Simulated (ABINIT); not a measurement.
# Fe (P6_3/mmc) in ABINIT: notebook

Aim: see how the results for Fe move with the level of theory and the settings. Levels: PBEsol, PBE. Tasks: single point.

All numbers are computed with ABINIT 10.8.3 (patched build); they aren't measurements. Logs are shortened: lines on timing, memory, paths and dates and some standing lists are left out, and cuts for length are marked. The log counts tension as positive stress, the text compression.

### 1 Starting point

It takes space group P6_3/mmc (No. 194, hexagonal). Conventional cell: a = 2.434 Å, b = 2.434 Å, c = 3.842 Å, α = 90.00°, β = 90.00°, γ = 120.00°. Around Fe (site symmetry -6m2) lie 12 Fe at 2.38 to 2.43 Å.

This isn't the form of Fe at room conditions, which is bcc.

### 2 Single point, PBEsol, collinear spin, ferromagnetic start

run.abi

```
# Pseudopotentials
pp_dirpath "./"
pseudos "Fe.GGA_PBE-JTH.xml"

# Structure
acell 3*1.0
rprim
     4.5998911804     0.0000000000     0.0000000000
    -2.2999455903     3.9836226169     0.0000000000
     0.0000000000     0.0000000000     7.2602039371
ntypat 1
znucl 26
natom 2
typat 1 1
xred
     0.6666666667     0.3333333333     0.7500000000
     0.3333333333     0.6666666667     0.2500000000

# Plane-wave basis
ecut 26.0
pawecutdg 48.0
pawxcdev 0

# k points
kptopt 1
ngkpt 12 12 7
nshiftk 1
shiftk 0.0 0.0 0.0

# Exchange and correlation
ixc -116133

# Bands and occupations
nband 22
occopt 3
tsmear 0.05 eV

# Spin
nsppol 2
spinat
     0.0000000000     0.0000000000     5.0000000000
     0.0000000000     0.0000000000     5.0000000000

# SCF cycle
nstep 100
tolvrs 1.0e-9

# Output
iomode 3
prtwf 0
prteig 0
prtebands 0
enunit 2
prtden 1
prtvha 1
prtvclmb 1
prtpot 1
```

Potentials or basis: JTH PAW PBE v2.0.

The run is started by

```
$ abinit run.abi > log 2>&1
```

run.abo:

```text
.Version 10.8.3 of ABINIT
 Symmetries : space group P6_3/m m c (#194); Bravais hP (primitive hexag.)
================================================================================
 Values of the parameters that define the memory need of the present run
     intxc =       0    ionmov =       0      iscf =      17    lmnmax =      18
     lnmax =       6     mgfft =      36  mpssoang =       3    mqgrid =    3001
     natom =       2  nloc_mem =       2    nspden =       2   nspinor =       1
    nsppol =       2      nsym =      24    n1xccc =       1    ntypat =       1
    occopt =       3   xclevel =       2
       mpw =         854          nfft =       20736          nkpt =          76
 PAW method is used; the additional fine FFT grid is defined by:
   mgfftf=        48    nfftf =     43200
================================================================================
================================================================================

--------------------------------------------------------------------------------
------------- Echo of variables that govern the present computation ------------
--------------------------------------------------------------------------------
 -outvars: echo values of preprocessed input variables --------
            acell      1.0000000000E+00  1.0000000000E+00  1.0000000000E+00 Bohr
              amu      5.58470000E+01
             ecut      2.60000000E+01 Hartree
           enunit           2
                       outvar_i_n : Printing only first  50 k-points.
              ixc     -116133
                       outvar_i_n : Printing only first  50 k-points.
         kptrlatt       12    0    0      0   12    0      0    0    7
          kptrlen      5.08214276E+01
            natom           2
            nband          22
            ngfft          24      24      36
          ngfftdg          30      30      48
             nkpt          76
           nspden           2
           nsppol           2
            nstep         100
             nsym          24
           ntypat           1
                       prtocc : prtvol=0, do not print more k-points.
                       1.000000  1.000000  1.000000  1.000000  1.000000  1.000000
                       1.000000  1.000000  1.000000  1.000000  1.000000  1.000000
                       1.000000  1.000000  1.000000  1.000000  0.000000  0.000000
                       0.000000  0.000000  0.000000  0.000000
                       1.000000  1.000000  1.000000  1.000000  1.000000  1.000000
                       1.000000  1.000000  1.000000  1.000000  1.000000  1.000000
                       1.000000  1.000000  1.000000  1.000000  0.000000  0.000000
                       0.000000  0.000000  0.000000  0.000000
                       1.000000  1.000000  1.000000  1.000000  1.000000  1.000000
                       1.000000  1.000000  1.000000  1.000000  1.000000  1.000000
                       1.000000  1.000000  1.000000  1.000000  0.000000  0.000000
                       0.000000  0.000000  0.000000  0.000000
                       1.000000  1.000000  1.000000  1.000000  1.000000  1.000000
                       1.000000  1.000000  1.000000  1.000000  1.000000  1.000000
                       1.000000  1.000000  1.000000  1.000000  0.000000  0.000000
                       0.000000  0.000000  0.000000  0.000000
                       1.000000  1.000000  1.000000  1.000000  1.000000  1.000000
[... 168 lines left out ...]
                       1.000000  1.000000  1.000000  1.000000  1.000000  1.000000
                       1.000000  1.000000  1.000000  1.000000  0.000000  0.000000
                       0.000000  0.000000  0.000000  0.000000
                       1.000000  1.000000  1.000000  1.000000  1.000000  1.000000
                       1.000000  1.000000  1.000000  1.000000  1.000000  1.000000
                       1.000000  1.000000  1.000000  1.000000  0.000000  0.000000
                       0.000000  0.000000  0.000000  0.000000
                       1.000000  1.000000  1.000000  1.000000  1.000000  1.000000
                       1.000000  1.000000  1.000000  1.000000  1.000000  1.000000
                       1.000000  1.000000  1.000000  1.000000  0.000000  0.000000
                       0.000000  0.000000  0.000000  0.000000
                       1.000000  1.000000  1.000000  1.000000  1.000000  1.000000
                       1.000000  1.000000  1.000000  1.000000  1.000000  1.000000
                       1.000000  1.000000  1.000000  1.000000  0.000000  0.000000
                       0.000000  0.000000  0.000000  0.000000
                       prtocc : prtvol=0, do not print more k-points.
           occopt           3
        pawecutdg      4.80000000E+01 Hartree
         pawxcdev           0
        prtebands           0
           prteig           0
           prtpot           1
         prtvclmb           1
           prtvha           1
            prtwf           0
[... 137 lines left out ...]
 Total magnetization (from the atomic spheres):               -0.000001
 Total magnetization (exact up - dn):                         -0.000001

================================================================================

 ----iterations are completed or convergence reached----

 Mean square residual over all n,k,spin=   33.461E-10; max=  76.379E-07
 reduced coordinates (array xred) for    2 atoms
       0.666666666667      0.333333333333      0.750000000000
       0.333333333333      0.666666666667      0.250000000000
 rms dE/dt=  1.0714E-27; max dE/dt=  8.0779E-28; dE/dt below (all hartree)
    1      -0.000000000000     -0.000000000000      0.000000000000
    2       0.000000000000      0.000000000000      0.000000000000

 cartesian coordinates (angstrom) at end:
    1      1.21707879180737     0.70268076809038     2.88145085056136
    2     -0.00000000003528     1.40536153618075     0.96048361685379

 cartesian forces (hartree/bohr) at end:
    1      0.00000000000000     0.00000000000000    -0.00000000000000
    2     -0.00000000000000    -0.00000000000000    -0.00000000000000
 frms,max,avg= 2.6825092E-28 4.5625193E-28   0.000E+00  0.000E+00  0.000E+00 h/b

 cartesian forces (eV/Angstrom) at end:
    1      0.00000000000000     0.00000000000000    -0.00000000000000
    2     -0.00000000000000    -0.00000000000000    -0.00000000000000
 frms,max,avg= 1.3794017E-26 2.3461418E-26   0.000E+00  0.000E+00  0.000E+00 e/A
 length scales=  1.000000000000  1.000000000000  1.000000000000 bohr
              =  0.529177210544  0.529177210544  0.529177210544 angstroms
 Fermi (or HOMO) energy (hartree) =   0.40321   Average Vxc (hartree)=  -0.50290
 Magnetization (Bohr magneton)=  8.74885153E-07
 Total spin up =  1.59999996E+01   Total spin down =  1.60000004E+01
 Eigenvalues (hartree) for nkpt=  76  k points, SPIN UP:
 kpt#   1, nband= 22, wtk=  0.00099, kpt=  0.0000  0.0000  0.0000 (reduced coord)
  -2.79603   -2.79023   -1.56521   -1.54258   -1.54258   -1.53855   -1.53855   -1.53797
   0.06372    0.21214    0.33836    0.33836    0.34389    0.35665    0.35665    0.36970
   0.36970    0.41695    0.43060    0.43060    0.73673    1.20331
      occupation numbers for kpt#   1
   1.00000    1.00000    1.00000    1.00000    1.00000    1.00000    1.00000    1.00000
   1.00000    1.00000    1.00000    1.00000    1.00000    1.00000    1.00000    1.00000
   1.00000    0.00057    0.00000    0.00000    0.00000    0.00000
 prteigrs : prtvol=0 or 1, do not print more k-points.

 Eigenvalues (hartree) for nkpt=  76  k points, SPIN DOWN:
 kpt#   1, nband= 22, wtk=  0.00099, kpt=  0.0000  0.0000  0.0000 (reduced coord)
  -2.79603   -2.79023   -1.56521   -1.54258   -1.54258   -1.53855   -1.53855   -1.53797
   0.06372    0.21214    0.33836    0.33836    0.34389    0.35665    0.35665    0.36970
   0.36970    0.41695    0.43060    0.43060    0.73673    1.20331
      occupation numbers for kpt#   1
   1.00000    1.00000    1.00000    1.00000    1.00000    1.00000    1.00000    1.00000
   1.00000    1.00000    1.00000    1.00000    1.00000    1.00000    1.00000    1.00000
   1.00000    0.00057    0.00000    0.00000    0.00000    0.00000
 prteigrs : prtvol=0 or 1, do not print more k-points.

 Fermi (or HOMO) energy (eV) =  10.97180   Average Vxc (eV)= -13.68463
 Eigenvalues (   eV  ) for nkpt=  76  k points, SPIN UP:
 kpt#   1, nband= 22, wtk=  0.00099, kpt=  0.0000  0.0000  0.0000 (reduced coord)
 -76.08378  -75.92592  -42.59145  -41.97566  -41.97566  -41.86601  -41.86601  -41.85033
   1.73385    5.77274    9.20717    9.20717    9.35782    9.70507    9.70507   10.06003
  10.06003   11.34571   11.71711   11.71711   20.04752   32.74370
 prteigrs : prtvol=0 or 1, do not print more k-points.

 Eigenvalues (   eV  ) for nkpt=  76  k points, SPIN DOWN:
 kpt#   1, nband= 22, wtk=  0.00099, kpt=  0.0000  0.0000  0.0000 (reduced coord)
 -76.08378  -75.92592  -42.59145  -41.97566  -41.97566  -41.86601  -41.86601  -41.85033
   1.73385    5.77274    9.20717    9.20717    9.35782    9.70507    9.70507   10.06002
  10.06002   11.34570   11.71711   11.71711   20.04753   32.74371
 prteigrs : prtvol=0 or 1, do not print more k-points.

--- !EnergyTerms
iteration_state     : {dtset: 1, }
comment             : Components of total free energy in Hartree
kinetic             :  2.47577080018083E+01
hartree             :  4.24814043993800E+01
xc                  : -6.94575181624208E+00
Ewald energy        : -1.82448244008533E+02
psp_core            :  1.49515625186497E+01
local_psp           : -1.18804769855899E+02
PAW spherical_terms : -2.27120952243800E+01
internal            : -2.48720185985216E+02
'-kT*entropy'       : -7.24370696446811E-04
total_energy        : -2.48720910355913E+02
total_energy_eV     : -6.76804075914676E+03
...

--- !EnergyTermsDC
iteration_state     : {dtset: 1, }
comment             : '"Double-counting" decomposition of free energy'
band_energy         : -2.48823766428620E+01
Ewald energy        : -1.82448244008533E+02
psp_core            :  1.49515625186497E+01
xc_dc               : -4.03408883542939E+01
PAW spherical_terms : -1.60002396176522E+01
internal            : -2.48720186104691E+02
'-kT*entropy'       : -7.24370696446811E-04
total_energy_dc     : -2.48720910475388E+02
total_energy_dc_eV  : -6.76804076239783E+03
...

--- !EnergyTermsWithPAWCore
iteration_state     : {dtset: 1, }
comment             : 'Components of total free energy, including PAW core contributions'
Total energy        : -2.54324742916371E+03
Total energy DC     : -2.54324742928319E+03
Total energy (eV)   : -6.92052881140720E+04
Total energy DC (eV): -6.92052881173231E+04
...

 Cartesian components of stress tensor (hartree/bohr^3)
  sigma(1 1)=  6.75965627E-05  sigma(3 2)=  0.00000000E+00
  sigma(2 2)=  6.75965610E-05  sigma(3 1)=  0.00000000E+00
  sigma(3 3)=  1.23171209E-05  sigma(2 1)=  2.82292649E-12

-Cartesian components of stress tensor (GPa)         [Pressure= -1.4466E+00 GPa]
- sigma(1 1)=  1.98875954E+00  sigma(3 2)=  0.00000000E+00
- sigma(2 2)=  1.98875949E+00  sigma(3 1)=  0.00000000E+00
- sigma(3 3)=  3.62382208E-01  sigma(2 1)=  8.30533646E-08

== END DATASET(S) ==============================================================
================================================================================

 -outvars: echo values of variables after computation  --------
            acell      1.0000000000E+00  1.0000000000E+00  1.0000000000E+00 Bohr
           etotal     -2.4872091048E+02
            fcart      8.7805725752E-29  4.5625193459E-28 -0.0000000000E+00
                      -8.7805725752E-29 -4.5625193459E-28 -0.0000000000E+00
            rprim      4.5998911804E+00  0.0000000000E+00  0.0000000000E+00
                      -2.2999455903E+00  3.9836226169E+00  0.0000000000E+00
                       0.0000000000E+00  0.0000000000E+00  7.2602039371E+00
           strten      6.7596562715E-05  6.7596561043E-05  1.2317120900E-05
                       0.0000000000E+00  0.0000000000E+00  2.8229264866E-12
           xangst      1.2170787918E+00  7.0268076809E-01  2.8814508506E+00
                      -3.5277984248E-11  1.4053615362E+00  9.6048361685E-01
             xred      6.6666666667E-01  3.3333333333E-01  7.5000000000E-01
                       3.3333333333E-01  6.6666666667E-01  2.5000000000E-01
 Calculation completed.
```

Run time: 2.3 min. Hardware: 1 thread of Arm Neoverse V2, shared host; peak memory 0.18 GiB.

What came out:

| Quantity | Value |
| --- | --- |
| Free energy | -6768.0408 eV |
| Pressure | -1.4 GPa |
| Band gap on the k mesh | none (metal or under the smearing width) |
| Net moment | 0.00 μB per cell |
| Valence electrons inside the program's atomic spheres | Fe 14.61 (radii [1.1194] Å) |

Stress tensor (GPa, compression positive):
```
-1.99  0.00  0.00
 0.00 -1.99  0.00
 0.00  0.00 -0.36
```

Caveat: the starting moments collapsed, and a magnetic state may lie lower; the PAW data sets were made with another functional, which shifts forces and pressure a little.

### 3 Single point, PBE

Edit run.abi of step 2 so:

```diff
@@ -30,14 +30,8 @@
 # Exchange and correlation
-ixc -116133
+ixc 11
 
 # Bands and occupations
-nband 22
+nband 20
 occopt 3
 tsmear 0.05 eV
-
-# Spin
-nsppol 2
-spinat
-     0.0000000000     0.0000000000     5.0000000000
-     0.0000000000     0.0000000000     5.0000000000
```

Potentials or basis: JTH PAW PBE v2.0.

The run is started by

```
$ abinit run.abi > log 2>&1
```

run.abo:

```text
.Version 10.8.3 of ABINIT
 Symmetries : space group P6_3/m m c (#194); Bravais hP (primitive hexag.)
================================================================================
 Values of the parameters that define the memory need of the present run
     intxc =       0    ionmov =       0      iscf =      17    lmnmax =      18
     lnmax =       6     mgfft =      36  mpssoang =       3    mqgrid =    3001
     natom =       2  nloc_mem =       2    nspden =       1   nspinor =       1
    nsppol =       1      nsym =      24    n1xccc =       1    ntypat =       1
    occopt =       3   xclevel =       2
       mpw =         854          nfft =       20736          nkpt =          76
 PAW method is used; the additional fine FFT grid is defined by:
   mgfftf=        48    nfftf =     43200
================================================================================
================================================================================

--------------------------------------------------------------------------------
------------- Echo of variables that govern the present computation ------------
[... 249 lines left out ...]
- sigma(2 2)= -9.18929741E+00  sigma(3 1)=  0.00000000E+00
- sigma(3 3)= -1.12151761E+01  sigma(2 1)=  8.27720517E-08

== END DATASET(S) ==============================================================
================================================================================

 -outvars: echo values of variables after computation  --------
            acell      1.0000000000E+00  1.0000000000E+00  1.0000000000E+00 Bohr
           etotal     -2.4887773679E+02
            fcart     -1.4634287625E-29  2.2812596729E-28 -1.6298321205E-31
                       1.4634287625E-29 -2.2812596729E-28  1.6298321205E-31
            rprim      4.5998911804E+00  0.0000000000E+00  0.0000000000E+00
                      -2.2999455903E+00  3.9836226169E+00  0.0000000000E+00
                       0.0000000000E+00  0.0000000000E+00  7.2602039371E+00
           strten     -3.1233786889E-04 -3.1233787056E-04 -3.8119608810E-04
                       0.0000000000E+00  0.0000000000E+00  2.8133648555E-12
           xangst      1.2170787918E+00  7.0268076809E-01  2.8814508506E+00
                      -3.5277984248E-11  1.4053615362E+00  9.6048361685E-01
             xred      6.6666666667E-01  3.3333333333E-01  7.5000000000E-01
                       3.3333333333E-01  6.6666666667E-01  2.5000000000E-01
 Calculation completed.
```

It took 43 s on 1 thread of Arm Neoverse V1, shared host; peak memory 0.13 GiB.

What came out:

- Free energy: -6772.3082 eV
- Pressure: 9.9 GPa
- Band gap on the k mesh: none (metal or under the smearing width)
- Valence electrons inside the program's atomic spheres: Fe 14.61 (radii [1.1194] Å)

Levels at points of the mesh, in eV from the Fermi level:
```tsv
k point	band 14	band 15	band 16	band 17	band 18	band 19
(0.00, 0.00, 0.00)	-1.26	-1.26	-0.91	-0.91	0.39	0.74
(0.50, 0.00, 0.00)	-1.63	-1.14	0.85	1.09	1.13	2.74
```

Caveat: the run has no spin polarisation. Spin polarisation is off, so any magnetic state and its effect on volume and gap are missing.

### 4 For comparison

An earlier run on the cell as given: functional PBEsol; potentials or basis JTH PAW PBE v2.0; cutoff 707 eV; k mesh 12 × 12 × 7; occupations fermi-dirac, width 0.05 eV; collinear spin, ferromagnetic start; starting moments [3.0, 3.0] μB.

- Pressure: -1.4 GPa
- Band gap on the k mesh: none (metal or under the smearing width)
- Net moment: 0.00 μB per cell
- Valence electrons inside the program's atomic spheres: Fe 14.61 (radii [1.1194] Å)
